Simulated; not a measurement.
**TiRh: properties at the relaxed cell**

An exercise on one series of results from a longer session: the logs are not shown, and one member is left open.

Method: DFT PBEsol, scalar-relativistic, plane waves, PAW.

1 further run of the same task is left out (set aside as unsound or not needed).

## The starting structure

The structure is tetragonal, space group P4/mmm (No. 123). The conventional cell has a = 2.926 Å, b = 2.926 Å, c = 3.370 Å, α = 90.00°, β = 90.00°, γ = 90.00°. Around Ti (site symmetry 4/mmm) lie 8 Rh at 2.67 Å and 4 Ti at 2.93 Å. Around Rh (site symmetry 4/mmm) lie 8 Ti at 2.67 Å and 4 Rh at 2.93 Å.

As a file:

```
CELL_PARAMETERS angstrom
2.92635 0.00000 0.00000
0.00000 2.92635 0.00000
0.00000 0.00000 3.37021
ATOMIC_POSITIONS crystal
Ti 0.50000 0.50000 0.50000
Rh 0.00000 0.00000 0.00000
```

It is the result of an earlier relaxation at this level (volume 14.43 Å³/atom; gap on the mesh: none (metal)).

The first run:

Contents of input.yaml:

```yaml
crystal:
  lattice:
    - [2.9263504196, 0.0, 0.0]
    - [0.0, 2.9263504196, 0.0]
    - [0.0, 0.0, 3.3702112369]
  atoms:
    - { symbol: Ti, position: [0.5, 0.5, 0.5] }
    - { symbol: Rh, position: [0.0, 0.0, 0.0] }
basis:
  ecutwfc: 420
kpoints:
  mp_grid: { grid: [14, 14, 12] }
  band_path:
    path:
      - [[0.0, 0.0, 0.0], [0.0, 0.5, 0.0], [0.5, 0.5, 0.0], [0.0, 0.0, 0.0], [0.0, 0.0, 0.5], [0.0, 0.5, 0.5], [0.5, 0.5, 0.5], [0.0, 0.0, 0.5]]
      - [[0.0, 0.5, 0.0], [0.0, 0.5, 0.5]]
      - [[0.5, 0.5, 0.0], [0.5, 0.5, 0.5]]
    npoints: 14
hamiltonian:
  xc: pbesol
scf:
  occupations: { method: gaussian, width: 0.1 }
  n_extra_bands: 6
output:
  forces: true
  stress: true
  eigenvalues: true
  populations: true
  dos: { projected: true, de: 0.02, nscf_kmesh: { grid: [21, 21, 18] } }
  bader: true
  write_density: true
  write_potential: true
  elf: true
  volumetric_format: npy
```

Started as:

```console
dft run input.yaml --threads 1 --pin off --max-ram 2560MiB --backend cpu --events-out ev --progress --plain --runs-dir out
```

Among the steps run: Bands, states and charges; Point at V/V0 = 0.97; The cell scaled to 1.03 of its volume; Point at V/V0 = 0.94; Volume × 1.06.

One of the session's tables, all rows but one given; the rest of the session is left out.

It belongs to the step «Fit of the equation of state». 

| volume (Å³/atom) | energy above the lowest point (meV/atom) | pressure (GPa) |
| --- | --- | --- |
| 13.565 | 37.7 | 14.87 |
| 13.998 | ? | ? |
| 14.430 | 0.0 | 0.01 |
| 14.863 | 8.2 | -5.80 |
| 15.296 | 30.8 | -10.73 |

**Question.** Estimate the row for volume (Å³/atom) = 13.998.

Worked estimate for «energy above the lowest point (meV/atom)». A straight line through the neighbours (13.565, 37.7) and (14.430, 0.0) gives 37.7 + (0.0 − 37.7) × (13.998 − 13.565) / (14.430 − 13.565) = 18.8; a parabola fitted to 3 rows on both sides gives 9.8.

The run gave: energy above the lowest point (meV/atom): 8.8; pressure (GPa): 6.84. In «energy above the lowest point (meV/atom)» the line misses by +10.0 and the parabola by +1.0.

Wall time of the runs with 2 atoms in the input, where recorded: PBEsol fixed-volume relaxation (4 runs), 14 to 16 s each; PBEsol single point, 28 s; PBEsol cell relaxation, 34 s. They ran on one thread of Arm Neoverse V2. This isn't a like-for-like benchmark. The hosts were shared, so the times are rough. The program was a development build.
